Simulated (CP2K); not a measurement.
SiRu:

```xyz
2
Lattice="2.9161 0.0000 0.0000 0.0000 2.9161 0.0000 0.0000 0.0000 2.9161" Properties=species:S:1:pos:R:3 pbc="T T T"
Ru    0.0000    0.0000    0.0000
Si    1.4581    1.4581    1.4581
```

The cell comes from a database or a generator and needn't be the stable form of this composition.

```yaml
Program: CP2K 2026.2
Task: single point
Functional: PBE
Potentials_or_basis: POTENTIAL_UZH Ru GTH-PBE-q16, Si GTH-PBE-q4; TZVP-MOLOPT-PBE-GTH basis
Density_cutoff: 6123 eV
k_mesh: 9 × 9 × 9
Occupations: fermi-dirac, width 0.05 eV
Spin: no spin polarisation
```

On this cell: pressure 7.4 GPa; largest force zero by symmetry; band gap on the k mesh none (metal or under the smearing width).

The same run follows on a disturbed copy (atoms moved at random, drawn with an rms of 0.05 Å):

```xyz
2
Lattice="2.9161 0.0000 0.0000 0.0000 2.9161 0.0000 0.0000 0.0000 2.9161" Properties=species:S:1:pos:R:3 pbc="T T T"
Ru   -0.0197   -0.0371   -0.0219
Si    1.4469    1.4952    1.4865
```

Task: What does the disturbed cell give?

Result: The energy (extrapolated to zero smearing) moves by +10.8 meV/atom; pressure 8.2 GPa; largest force 0.481 eV/Å; band gap on the k mesh none (metal or under the smearing width).

Forces in eV/Å, atoms in the order of the input:
```
Ru   0.047  0.395  0.270
Si  -0.046 -0.395 -0.270
```

Stress tensor (GPa, compression positive):
```
8.25 0.17 0.12
0.17 8.05 1.02
0.12 1.02 8.17
```

Caveats: the basis of atomic orbitals isn't converged, which shifts pressures, moduli and gaps.

Of two timed runs behind this (PBE single point; inputs of 2 atoms), the shorter took 72 s of wall time and the longer 1.9 min, on one thread of Arm Neoverse V1. Launch command: `OMP_NUM_THREADS=1 cp2k.psmp -i siru_scf.inp -o siru_scf.out`. The hosts were shared with other jobs, which can slow a run.
